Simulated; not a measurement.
## SrHfO₃: a ladder of calculations

Cell of run 1: a COD entry.

Space group Cmcm (No. 63); a = 8.1741, b = 8.1974, c = 8.1797 Å.

| site | Wyckoff | site symmetry | x | y | z |
| --- | --- | --- | --- | --- | --- |
| Sr1 | 4c | m2m | 0.5000 | 0.4380 | 0.2500 |
| Sr3 | 4c | m2m | 0.5000 | 0.0010 | 0.2500 |
| Hf | 8d | -1 | 0.2500 | 0.2500 | 0.0000 |
| O9 | 8g | ..m | 0.2810 | 0.2660 | 0.2500 |
| O13 | 8f | m.. | 0.5000 | 0.7410 | 0.0410 |
| O17 | 8e | 2.. | 0.2740 | 0.0000 | 0.0000 |

One atom of each set is listed; the run and its k-mesh use a cell of 20 atoms with edges of 5.79, 5.79, 8.18 Å.

Relaxed positions (PBE, cell held):

Sr1 (0.5000, 0.4885, 0.2500)
Sr3 (0.5000, 0.9932, 0.2500)
Hf (0.2500, 0.2500, 0.0000)
O9 (0.2956, 0.2548, 0.2500)
O13 (0.5000, 0.7130, 0.0435)
O17 (0.2904, 0.0000, 0.0000)

All runs are DFT with the program (plane waves and PAW, scalar-relativistic unless spin–orbit coupling is named, Γ-centred meshes, Fermi–Dirac smearing where given) in this cell.

Run 1: PBE, atoms as given; 420 eV, 4×4×3 k-points, smearing 0.02 eV.
Run 2: PBE, atoms relaxed; 420 eV, 4×4×3 k-points, smearing 0.02 eV.
Run 3: r2SCAN, at the relaxed atoms; 500 eV, 4×4×3 k-points, smearing 0.02 eV.
Run 4: PBE with spin–orbit coupling, at the relaxed atoms; 420 eV, 4×4×3 k-points, smearing 0.02 eV.

```
run  Sr1 V_zz (η)    Hf V_zz (η)   O9 V_zz (η)  O13 V_zz (η)
  1   7.76 (0.64)  -11.19 (0.13)  -1.55 (0.61)   1.28 (0.98)
  2  -8.84 (0.64)    4.29 (0.64)   0.63 (0.34)  -1.03 (0.69)
  3  -9.21 (0.64)    4.31 (0.70)   0.62 (0.22)  -1.10 (0.58)
  4             ?              ?             ?             ?
```

V_zz in 10²¹ V/m²; 4 of the 6 sets of like atoms are followed.

Question: Estimate the row of run 4.

Answer: Sr1: -8.84 (0.64); Hf: 4.32 (0.64); O9: 0.60 (0.22); O13: -1.05 (0.60). It lies nearest to run 2, from whose tensors on these sites it differs by 0.06 at most (largest principal value of the difference, on O9). Taken one at a time, the positions of the atoms (as given or relaxed) move the tensors on these sites by up to 13.61 (largest principal value of the change, on Sr1), the functional (r2SCAN with its higher cutoff) by 0.36 (Sr1), spin–orbit coupling by 0.06 (O9). On some sites the largest principal value moves to another axis from run to run, and the sign of V_zz can flip with it.

The database positions were far from equilibrium, so the relaxed structure may not be the compound's real one. In run 1 the atoms aren't at the calculated equilibrium (largest force 3.2 eV/Å). The cell isn't the equilibrium one in run 1 (calculated pressure 8 GPa), and the entry's cell may itself be off. Run 1: The database positions are far from the calculated equilibrium, so these values describe the entry as written and may be far from the real compound's.

Time and hardware: 4 timed runs behind this (inputs of 20 atoms) took 39 s to 6.2 min of wall time each, on one thread of Intel Xeon Platinum 8488C (Sapphire Rapids). Launch command: `dft run input.yaml --threads 1 --pin off --max-ram 3072MiB --backend cpu --events-out ev --progress --plain --runs-dir out`. The hosts were shared with other jobs. The program was a development build.
